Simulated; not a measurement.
The system is CdF2.

```
Cd F
1.0
     0.00000    2.69400    2.69400
     2.69400    0.00000    2.69400
     2.69400    2.69400    0.00000
Cd F
1 2
Cartesian
  0.0000 0.0000 0.0000
  4.0410 4.0410 4.0410
  1.3470 1.3470 1.3470
```

Base run:

| Item | Value |
| --- | --- |
| Program | unnamed code |
| Functional | r2SCAN |
| Potentials or basis | all-electron LAPW, scalar-relativistic |
| Cutoff | 293 eV |
| Density cutoff | 1171 eV |
| Basis error allowed | 0.002 eV/atom |
| k mesh | 9 × 9 × 9 |
| Occupations | fermi-dirac, width 0.05 eV |
| Spin | no spin polarisation |

Its results: band gap on the k mesh 3.83 eV, indirect (least direct gap 4.31 eV); pressure 0.0 GPa.

Q: The run is repeated on the same cell with these changes: functional from r2SCAN to LDA. What comes out?

A: Band gap on the k mesh 2.82 eV, indirect (least direct gap 3.27 eV); pressure -5.7 GPa.

r2SCAN gives the wider gap, since meta-GGAs in the generalised Kohn-Sham scheme recover part of the derivative discontinuity.

Not every run made on this cell is shown here.

Wall-clock times with 3 atoms in the input: LDA band structure, 8.1 s; r2SCAN band structure, 9.6 s. They ran on 2 threads of Arm Neoverse V2. Each time covers all that its run computed. The hosts were shared, so the times are rough. The program was a development build.
